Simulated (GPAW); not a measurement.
# PrBi (Pm-3m) in GPAW: settings compared

Aim: see how the results for PrBi move with the level of theory and the settings. Levels: PBE, LDA. Tasks: single point.

Everything below comes from runs of GPAW 26.7.0. Logs are shortened: lines on timing, memory, paths and dates and some standing lists are left out, and cuts for length are marked. The log counts tension as positive stress, the text compression.

### Step 1. The crystal as given

Symmetry: Pm-3m, No. 221, cubic system. Conventional cell: a = 4.010 Å, b = 4.010 Å, c = 4.010 Å, α = 90.00°, β = 90.00°, γ = 90.00°. Bi (site symmetry m-3m) is surrounded by 8 Pr at 3.47 Å. Pr (site symmetry m-3m) has 8 Bi at 3.47 Å as nearest neighbours.

Measurements of this composition are mostly on another form, of space group No. 225.

### Step 2. Single point, PBE, collinear spin, ferromagnetic start

run.py

```python
from ase.dft.bandgap import bandgap
from ase.io import read, write
from ase.units import GPa
from gpaw import GPAW, PW

atoms = read('POSCAR')
atoms.set_initial_magnetic_moments([0.0, 2.0])

calc = GPAW(mode=PW(800),
            xc='PBE',
            kpts={'size': (7, 7, 7), 'gamma': True},
            occupations={'name': 'methfessel-paxton', 'order': 0, 'width': 0.1},
            nbands=28,
            convergence={'density': 1e-05, 'energy': 1e-05},
            maxiter=150,
            txt='gpaw.txt')
atoms.calc = calc
energy = atoms.get_potential_energy()
forces = atoms.get_forces()
stress = atoms.get_stress()
calc.write('gs.gpw')
write('result.traj', atoms)
print(f'Energy: {energy:.6f} eV')
print('Forces (eV/A):')
print(forces.round(4))
print('Stress (GPa):', (stress / GPa).round(3))
print('Moments:', calc.get_magnetic_moments().round(3))
print('Fermi level:', round(calc.get_fermi_level(), 4), 'eV')
print(f'Gap: {bandgap(calc)[0]:.4f} eV, direct: {bandgap(calc, direct=True)[0]:.4f} eV')
```

POSCAR

```
PrBi
1.0
    4.0104190000      0.0000000000      0.0000000000
    0.0000000000      4.0104190000      0.0000000000
    0.0000000000      0.0000000000      4.0104190000
Bi Pr
1 1
Direct
    0.0000000000      0.0000000000      0.0000000000
    0.5000000000      0.5000000000      0.5000000000
```

Potentials or basis: GPAW PAW data sets (gpaw-data 1.2.1), pw.

Started as:

```bash
$ OMP_NUM_THREADS=1 python run.py
```

gpaw.txt:

```text
__  _  _
 | _ |_)|_||  |
 |__||  | ||/\| - 26.7.0

Input parameters:
  mode=PW(ecut=800.0),
  convergence={'density': 1e-05, 'energy': 1e-05},
  kpts=MonkhorstPack(size=(7, 7, 7), gamma=True),
  maxiter=150,
  nbands=28,
  occupations=Occupations(name='methfessel-paxton', order=0, width=0.1),
  xc=XC(name='PBE')

Diagonalizing LCAO Hamiltonian
Converting LCAO to pw mode
   .---------.
  /|         |
 * |         |
 | |   Pr    |
 | |         |
 | .---------.
 |/         /
 Bi--------*

Atoms  # Å, Bohr magnetons
|   | symbol |        x |        y |        z |    initial magnetic moments |
|---|--------|----------|----------|----------|-----------------------------|
| 0 |     Bi | 0.000000 | 0.000000 | 0.000000 | ( 0.0000,  0.0000,  0.0000) |
| 1 |     Pr | 2.005209 | 2.005209 | 2.005209 | ( 0.0000,  0.0000,  2.0000) |

Unit cell  # Å
| periodic |        x |        y |        z |  lengths |    angles |
|----------|----------|----------|----------|----------|-----------|
|      yes | 4.010419 | 0.000000 | 0.000000 | 4.010419 | 90.000000 |
|      yes | 0.000000 | 4.010419 | 0.000000 | 4.010419 | 90.000000 |
|      yes | 0.000000 | 0.000000 | 4.010419 | 4.010419 | 90.000000 |

Number of symmetries: 48
Symmetry operations  # r_c * U_cc + t_c -> r_c
|    | kind |            matrix            |
|----|------|------------------------------|
|  0 |  E   |  1, 0, 0,  0, 1, 0,  0, 0, 1 |
|  1 |  σ   |  1, 0, 0,  0, 1, 0,  0, 0,-1 |
|  2 |  σ   |  1, 0, 0,  0, 0, 1,  0, 1, 0 |
|  3 |  C4  |  1, 0, 0,  0, 0, 1,  0,-1, 0 |
|  4 |  C4  |  1, 0, 0,  0, 0,-1,  0, 1, 0 |
|  5 |  σ   |  1, 0, 0,  0, 0,-1,  0,-1, 0 |
|  6 |  σ   |  1, 0, 0,  0,-1, 0,  0, 0, 1 |
|  7 |  C2  |  1, 0, 0,  0,-1, 0,  0, 0,-1 |
|  8 |  σ   |  0, 1, 0,  1, 0, 0,  0, 0, 1 |
|  9 |  C2  |  0, 1, 0,  1, 0, 0,  0, 0,-1 |
| 10 |  C3  |  0, 1, 0,  0, 0, 1,  1, 0, 0 |
| 11 |  S6  |  0, 1, 0,  0, 0, 1, -1, 0, 0 |
| 12 |  S6  |  0, 1, 0,  0, 0,-1,  1, 0, 0 |
| 13 |  C3  |  0, 1, 0,  0, 0,-1, -1, 0, 0 |
| 14 |  C4  |  0, 1, 0, -1, 0, 0,  0, 0, 1 |
| 15 |  S4  |  0, 1, 0, -1, 0, 0,  0, 0,-1 |
| 16 |  C3  |  0, 0, 1,  1, 0, 0,  0, 1, 0 |
| 17 |  S6  |  0, 0, 1,  1, 0, 0,  0,-1, 0 |
| 18 |  σ   |  0, 0, 1,  0, 1, 0,  1, 0, 0 |
| 19 |  C4  |  0, 0, 1,  0, 1, 0, -1, 0, 0 |
| 20 |  C2  |  0, 0, 1,  0,-1, 0,  1, 0, 0 |
| 21 |  S4  |  0, 0, 1,  0,-1, 0, -1, 0, 0 |
| 22 |  S6  |  0, 0, 1, -1, 0, 0,  0, 1, 0 |
| 23 |  C3  |  0, 0, 1, -1, 0, 0,  0,-1, 0 |
| 24 |  S6  |  0, 0,-1,  1, 0, 0,  0, 1, 0 |
| 25 |  C3  |  0, 0,-1,  1, 0, 0,  0,-1, 0 |
| 26 |  C4  |  0, 0,-1,  0, 1, 0,  1, 0, 0 |
| 27 |  σ   |  0, 0,-1,  0, 1, 0, -1, 0, 0 |
| 28 |  S4  |  0, 0,-1,  0,-1, 0,  1, 0, 0 |
| 29 |  C2  |  0, 0,-1,  0,-1, 0, -1, 0, 0 |
| 30 |  C3  |  0, 0,-1, -1, 0, 0,  0, 1, 0 |
| 31 |  S6  |  0, 0,-1, -1, 0, 0,  0,-1, 0 |
| 32 |  C4  |  0,-1, 0,  1, 0, 0,  0, 0, 1 |
| 33 |  S4  |  0,-1, 0,  1, 0, 0,  0, 0,-1 |
| 34 |  S6  |  0,-1, 0,  0, 0, 1,  1, 0, 0 |
| 35 |  C3  |  0,-1, 0,  0, 0, 1, -1, 0, 0 |
| 36 |  C3  |  0,-1, 0,  0, 0,-1,  1, 0, 0 |
| 37 |  S6  |  0,-1, 0,  0, 0,-1, -1, 0, 0 |
| 38 |  σ   |  0,-1, 0, -1, 0, 0,  0, 0, 1 |
| 39 |  C2  |  0,-1, 0, -1, 0, 0,  0, 0,-1 |
| 40 |  σ   | -1, 0, 0,  0, 1, 0,  0, 0, 1 |
| 41 |  C2  | -1, 0, 0,  0, 1, 0,  0, 0,-1 |
| 42 |  C2  | -1, 0, 0,  0, 0, 1,  0, 1, 0 |
| 43 |  S4  | -1, 0, 0,  0, 0, 1,  0,-1, 0 |
| 44 |  S4  | -1, 0, 0,  0, 0,-1,  0, 1, 0 |
| 45 |  C2  | -1, 0, 0,  0, 0,-1,  0,-1, 0 |
| 46 |  C2  | -1, 0, 0,  0,-1, 0,  0, 0, 1 |
| 47 |  i   | -1, 0, 0,  0,-1, 0,  0, 0,-1 |

BZ-sampling:
  Number of BZ points: 343
  Number of IBZ points: 20

  Monkhorst-Pack size: [7, 7, 7]
  Monkhorst-Pack shift: [0, 0, 0]

K-points  # in reciprocal-cell coordinates
|     |                                coordinates |     weight |
|-----|--------------------------------------------|------------|
|   0 | (  0.00000000,   0.00000000,   0.00000000) | 0.00291545 |
|   1 | (  0.14285714,   0.00000000,   0.00000000) | 0.01749271 |
|   2 | (  0.14285714,   0.14285714,   0.00000000) | 0.03498542 |
|   3 | (  0.14285714,   0.14285714,   0.14285714) | 0.02332362 |
|   4 | (  0.28571429,   0.00000000,   0.00000000) | 0.01749271 |
|   5 | (  0.28571429,   0.14285714,   0.00000000) | 0.06997085 |
|   6 | (  0.28571429,   0.14285714,   0.14285714) | 0.06997085 |
|   7 | (  0.28571429,   0.28571429,   0.00000000) | 0.03498542 |
|   8 | (  0.28571429,   0.28571429,   0.14285714) | 0.06997085 |
|   9 | (  0.28571429,   0.28571429,   0.28571429) | 0.02332362 |
| ... |                                            |            |
|  19 | (  0.42857143,   0.42857143,   0.42857143) | 0.02332362 |

Plane wave coefficients: 3335
Cutoff: 800.0 eV

Spin-components: 2 (collinear spins)
Bands:           28
Projectors:      14
Spin-degeneracy: 1
Datatype:        complex128

Parallelization:
  kpt:    1
  domain: 1
  band:   1

Density:
  Valence electrons: 28.0
  Components: 2
  Grid points: [27 27 27]
  Charge: 0.0  # |e|

Potential:
  Grid points: [27 27 27]

species:
  Bi:
    name:    Bismuth
    Z:       83.0
    valence: 15
    core:    68
    charge:  0.0  # [|e|]
    compensation charges:
      type: gauss
      rc: 0.38  # [Å]
      lmax: 2
    cutoffs:
      filter: 2.23  # [Å]
      core: 2.33  # [Å]
    projectors
    | kind |    occ | energy [eV] | rcut [Å] |
    |------|--------|-------------|----------|
    |   6s |  2.000 |     -14.385 |    1.286 |
    |   6p |  3.000 |      -4.580 |    1.275 |
    |   5d | 10.000 |     -27.119 |    1.349 |
    |    s |        |      12.827 |    1.286 |
    |    p |        |      22.631 |    1.275 |
    |    d |        |       0.093 |    1.349 |

    Using partial waves for Bi as LCAO basis

  Pr:
    name:    Praseodymium
    Z:       59.0
    valence: 13
    core:    46
    charge:  0.0  # [|e|]
    compensation charges:
      type: gauss
      rc: 0.35  # [Å]
      lmax: 2
    cutoffs:
      filter: 1.17  # [Å]
      core: 2.12  # [Å]
    projectors
    | kind |    occ | energy [eV] | rcut [Å] |
    |------|--------|-------------|----------|
    |   5s |  2.000 |     -39.028 |    1.164 |
    |   6s |  2.000 |      -3.462 |    1.164 |
    |   5p |  6.000 |     -21.474 |    1.164 |
    |   6p |  0.000 |      -1.245 |    1.164 |
    |   5d |  0.000 |      -2.024 |    1.164 |
    |   4f |  3.000 |      -1.247 |    1.164 |
    |    d |        |      25.188 |    1.164 |
    |    f |        |      25.964 |    1.164 |

    Using partial waves for Pr as LCAO basis

Reference energy: -836207.930142  # eV

eigensolver:
  PPCG
  Converge bands: occupied
  niter=2

density mixing:
  MSR1-Mixer
  Pratt-step length: 0.05
  Maximum mixing coefficient: 0.75
  Old densities: 10
  SVD Regularization: 0.005
  Good broyden scale: 1.0
  Trust region scale: 1.0
  Backstep threshold: 4.0
  History deletion threshold: 6.0
  Fourier metric: weight=20.0, sigma=0.015

occupation numbers:
  Methfessel-Paxton:
    width: 0.1000  # eV
    order: 0

poisson solver:
  ecut: 6400.0  # eV

xc functional:
  name: PBE with 2 nearest neighbor stencil

convergence criteria:
- Maximum integral of absolute [dens]ity change: 1e-05 electrons / valence electron
- Maximum [total energy] change in last 3 cyles: 1e-05 eV / valence electron
- Maximum integral of absolute [eigenst]ate change: 4e-08 eV^2 / valence electron
maximum number of iterations: 150

SCF iterations
|iter     | |      energy | eigst |  dens |  magmom |
|---------|-|-------------|-------|-------|---------|
|iter:   1| |  -21.102080 | -0.24 |       |  +2.0032|
|iter:   2| |  -16.236313 | -1.83 | -0.61 |  +1.9095|
|iter:   3| |  -74.900421 | +0.78 | -0.66 |  +0.9439|
|iter:   4| |  -12.798799 | -0.14 | -0.14 |  +1.3170|
|iter:   5| |  -11.619348 | -0.92 | -0.61 |  +1.6602|
|iter:   6| |  -11.154847 | -1.82 | -1.02 |  +1.5911|
|iter:   7| |  -11.090480 | -2.64 | -1.12 |  +1.6582|
|iter:   8| |  -11.080224 | -4.09 | -1.31 |  +1.6589|
|iter:   9| |  -11.098002 | -3.17 | -1.35 |  +1.7682|
|iter:  10| |  -11.176253 | -3.26 | -1.42 |  +1.8455|
|iter:  11| |  -11.169138 | -4.30 | -1.20 |  +1.9230|
|iter:  12| |  -11.148638 | -2.64 | -1.27 |  +2.1404|
|iter:  13| |  -11.144996 | -3.24 | -1.79 |  +2.2016|
|iter:  14| |  -11.166933 | -3.06 | -1.71 |  +2.3739|
|iter:  15| |  -11.147022 | -3.54 | -1.67 |  +2.4653|
|iter:  16| |  -11.147881 | -4.59 | -2.25 |  +2.4694|
|iter:  17| |  -11.148464 | -4.92 | -2.52 |  +2.4682|
|iter:  18| |  -11.148392 | -5.59 | -3.09 |  +2.4617|
|iter:  19| |  -11.148371c| -5.85 | -3.11 |  +2.4557|
|iter:  20| |  -11.148377c| -6.07 | -3.28 |  +2.4522|
|iter:  21| |  -11.148376c| -7.24 | -4.07 |  +2.4516|
|iter:  22| |  -11.148362c| -7.74c| -4.15 |  +2.4515|
|iter:  23| |  -11.148361c| -8.26c| -4.99 |  +2.4513|
|iter:  24| |  -11.148361c| -8.82c| -5.62c|  +2.4513|

Converged in 24 steps
Energy contributions relative to reference atoms: (reference = -836207.930142)

Energy contributions:
  Kinetic:         -31.741812
  Coulomb:          24.938011
  Zero:              0.403786
  External:          0.000000
  Xc:               -4.692788
  Entropy:          -0.111116
  Spinorbit:         0.000000
  ----------------------------
  Free energy:     -11.203919
  Extrapolated:    -11.148361

dipole moment: (-15.559316, -15.559316, -15.559316)  # |e|*Ang

Total magnetic moment: (0.000000, 0.000000, 2.451342)

Local magnetic moments
|        x |        y |         z |
|----------|----------|-----------|
| 0.000000 | 0.000000 | -0.046519 |  # Bi   0
| 0.000000 | 0.000000 |  2.149296 |  # Pr   1

Fermi level: 8.780
Eigenvalues  # (at kpt = [0.000, 0.000, 0.000])
| band index |      eig [eV] | occ [0-1] |      eig [eV] | occ [0-1] |
|------------|---------------|-----------|---------------|-----------|
|          0 |       -27.520 |     1.000 |       -26.410 |     1.000 |
|        ... |               |           |               |           |
|          6 |        -9.361 |     1.000 |        -8.481 |     1.000 |
|          7 |        -9.361 |     1.000 |        -8.481 |     1.000 |
|          8 |        -9.361 |     1.000 |        -8.481 |     1.000 |
|          9 |        -2.248 |     1.000 |        -2.259 |     1.000 |
|         10 |         8.189 |     1.000 |         8.835 |     0.217 |
|         11 |         8.189 |     1.000 |         8.835 |     0.217 |
[... 8 lines left out ...]
|         20 |        10.087 |     0.000 |        11.032 |     0.000 |
|         21 |        10.087 |     0.000 |        11.032 |     0.000 |
|        ... |               |           |               |           |
|         27 |        17.840 |     0.000 |        18.045 |     0.000 |

No gap
No difference between direct/indirect transitions

Forces  # eV/Ang
|        x |       y |        z |
|----------|---------|----------|
|  0.00000 | 0.00000 |  0.00000 |  # Bi   0
| -0.00000 | 0.00000 | -0.00000 |  # Pr   1

Stress tensor  # eV/Ang^3
|         x |         y |        z |
|-----------|-----------|----------|
|  0.007744 | -0.000000 | 0.000000 |
| -0.000000 |  0.007744 | 0.000000 |
|  0.000000 |  0.000000 | 0.007744 |

# Writing to gs.gpw (mode='')
```

It took 2.1 min on 1 thread of Arm Neoverse V2, shared host; peak memory 0.27 GiB.

Results:

| Item | Value |
| --- | --- |
| Free energy | -11.2039 eV |
| Pressure | -1.2 GPa |
| Band gap on the k mesh | none (metal or under the smearing width) |
| Net moment | 2.45 μB per cell |
| Site moments | Bi -0.05; Pr +2.15 μB |

Caveat: one-centre terms of the f shell are cut off; the magnetic or orbital state may not be the lowest; spin-orbit coupling is left out, which moves the levels of the heavy elements; without U or exact exchange the f levels are misplaced, which can close gaps and shift moments and volumes. The state reached can hang on the start; a lower one may exist.

(Part 1 of 2 ends here.)
